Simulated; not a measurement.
# TaRu under changes of volume

One of the cells (16.122 Å³/atom); the others are scaled copies at fixed shape and fractional positions:

```
Ta Ru
1.0
     1.65412   -2.34161    0.00000
     1.65412    2.34161    0.00000
     0.00000    0.00000    4.16242
Ta Ru
1 1
Direct
  0.50000 0.50000 0.50000
  0.00000 0.00000 0.00000
```

The cell comes from a database or a generator and needn't be the stable form of this composition.

```yaml
Program: an electronic-structure code
Functional: r2SCAN
Potentials_or_basis: built-in PAW
Cutoff: "500 eV (not typed: the program's choice for these potentials)"
k_mesh: 10 × 10 × 7
Occupations: fermi-dirac, width 0.05 eV
Spin: no spin polarisation
```

```tsv
volume (Å³/atom)	energy over the lowest point (meV/atom)	pressure (GPa)
15.155	21.61	11.5
15.477	?	?
15.800	0.00	-0.2
16.122	5.61	-5.1
16.445	20.68	-9.6
16.767	44.24	-13.6
17.090	75.45	-17.2
```

What does the run at 15.477 Å³/atom give?

Energy over the lowest point 4.92 meV/atom; pressure 5.4 GPa.

Worked out: A Birch-Murnaghan fit of order 3 (a polynomial in V^(-2/3)) to the other rows has its minimum at 15.78 Å³/atom with B0 = V·E''(V) = 258 GPa and B' = 4.3 at fixed shape and positions, which overstates the stiffness. It gives 4.94 meV/atom at 15.477 Å³/atom, against the run's 4.92, and -dE/dV = 5.3 GPa, against 5.4.

Energies are extrapolated to zero smearing.

Caveats: the PAW data sets come from PBE, with cores solved anew for the run's functional, which leaves a small shift of forces and pressure.

Time and hardware: 7 timed runs behind this (r2SCAN single point; inputs of 2 atoms) took 16 to 23 s of wall time each (median 20 s), on 2 threads of Intel Xeon at 2.5 GHz (Skylake/Cascade Lake). Launch command: `dft run input.yaml --threads 2 --pin off --max-ram 5632MiB --backend cpu --events-out ev --progress --plain --runs-dir out`. The hosts were shared with other jobs. The program was a development build.
